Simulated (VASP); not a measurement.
Here is a VASP 6.6.1 calculation.

Contents of run.py:

```python
from ase.calculators.vasp import Vasp
from ase.dft.bandgap import bandgap
from ase.io import read

atoms = read('Cu3Sn.xyz')
calc = Vasp(
    directory='calc',
    xc='rpbe',
    pp='PBE',
    setups={'base': 'minimal', 'Sn': '_d_GW', 'Cu': '_GW'},
    prec='Accurate',
    encut=550,
    ediff=1e-07,
    ismear=0,
    sigma=0.05,
    lreal=False,
    lasph=True,
    nelm=80,
    algo='Normal',
    isif=2,
    lwave=False,
    lcharg=False,
    kpts=[8, 8, 8],
    gamma=True,
)
atoms.calc = calc

print('energy (eV):', atoms.get_potential_energy())
print('free energy (eV):', atoms.get_potential_energy(force_consistent=True))
print('forces (eV/A):')
print(atoms.get_forces())
print('stress (eV/A^3, Voigt):', atoms.get_stress())
print('Fermi level (eV):', calc.get_fermi_level())
gap, top, bottom = bandgap(calc)
print('band gap (eV):', gap, 'from (spin, k, band)', top, 'to', bottom)
```

The input Cu3Sn.xyz:

```xyz
4
Lattice="0.0000000000 3.0830250000 3.0830250000 3.0830250000 0.0000000000 3.0830250000 3.0830250000 3.0830250000 0.0000000000" Properties=species:S:1:pos:R:3 pbc="T T T"
Sn     0.0000000000      0.0000000000      0.0000000000
Cu     1.5415125000      1.5415125000      1.5415125000
Cu     4.6245375000      4.6245375000      4.6245375000
Cu     3.0830250000      3.0830250000      3.0830250000
```

Potentials or basis: VASP PAW PBE potentials, release 64 (Sn_d_GW, Cu_GW).

Run with:

```console
$ python run.py
```

Problem. Estimate the band gap on the k mesh.

Solution. None (metal or under the smearing width).

Problem. Predict the pressure.

Solution. 2.9 GPa.

Caveat: the PAW data sets were made with another functional, which shifts forces and pressure a little.

Time and hardware: the RPBE single point behind this (4 atoms in its input) took 3.4 min on one MPI rank of Intel Xeon Platinum 8175M (Skylake/Cascade Lake). The host was shared, so the time is rough.
